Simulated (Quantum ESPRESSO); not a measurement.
Crystal: CaIn.

```xyz
2
Lattice="3.8434 0.0000 0.0000 0.0000 3.8434 0.0000 0.0000 0.0000 3.8434" Properties=species:S:1:pos:R:3 pbc="T T T"
In    1.9217    1.9217    1.9217
Ca    0.0000    0.0000    0.0000
```

The cell comes from a database or a generator and needn't be the stable form of this composition.

- Program: Quantum ESPRESSO 7.5
- Task: single point
- Functional: PBE
- Potentials or basis: SSSP 1.3 efficiency PBE
- Cutoff: 748 eV
- Density cutoff: 5987 eV
- k mesh: 7 × 7 × 7
- Occupations: fermi-dirac, width 0.05 eV
- Spin: no spin polarisation

On this cell: pressure 0.5 GPa; largest force zero by symmetry; band gap on the k mesh none (metal or under the smearing width).

The same run follows on a disturbed copy (atoms moved at random, drawn with an rms of 0.05 Å):

```xyz
2
Lattice="3.8434 0.0000 0.0000 0.0000 3.8434 0.0000 0.0000 0.0000 3.8434" Properties=species:S:1:pos:R:3 pbc="T T T"
In    1.9463    1.9482    1.9722
Ca    0.0145   -0.0062   -0.0061
```

Q: What changes?

A: The energy (extrapolated to zero smearing) moves by +2.9 meV/atom; pressure 0.5 GPa; largest force 0.175 eV/Å; band gap on the k mesh none (metal or under the smearing width).

Forces on the atoms (eV/Å):
```
In  -0.027 -0.087 -0.150
Ca   0.027  0.087  0.150
```

Timing: of two timed runs behind this (PBE single point; inputs of 2 atoms), the shorter took 24 s of wall time and the longer 1.8 min, on one thread of Arm Neoverse V2. Launch command of the longer: `OMP_NUM_THREADS=1 pw.x -in pw.in > pw.out`. The hosts were shared with other jobs, which can slow a run.
